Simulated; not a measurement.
A run of the program:

The input input.yaml:

```yaml
crystal:
  lattice:
    - [0.0, 2.8385, 2.8385]
    - [2.8385, 0.0, 2.8385]
    - [2.8385, 2.8385, 0.0]
  atoms:
    - { symbol: Yb, position: [0.5, 0.5, 0.5], spin: 1.0 }
    - { symbol: S, position: [0.0, 0.0, 0.0] }
kpoints:
  mp_grid: { grid: [8, 8, 8] }
scf:
  occupations: { method: fermi_dirac, width: 0.05 }
hamiltonian:
  xc: pbesol
  pseudopotentials: { kind: all_electron, lapw: { basis_error: 0.001 } }
  hubbard:
    sites: [{ species: Yb, l: f, u_eff: 6 }]
    double_counting: fll
    projectors: ortho-atomic
magnetization:
  spin_polarized: true
output:
  forces: true
  stress: true
  eigenvalues: true
  dos: { projected: false, de: 0.1, e_range: [-14, 10] }
```

Potentials or basis: all-electron LAPW, scalar-relativistic.

Run with:

```console
$ dft run input.yaml --threads 2 --pin off --max-ram 6144MiB --backend cpu --events-out ev --progress --plain --runs-dir out
```

Hardware: 2 threads of Arm Neoverse V2 (shared host).

Q: Estimate the wall time of this run.

A: Run time: 89 s on 2 threads of Arm Neoverse V2, with other jobs on the host, peak memory 0.53 GiB. Counts: scf iterations 28, plane waves 339, k points 29, bands 31.
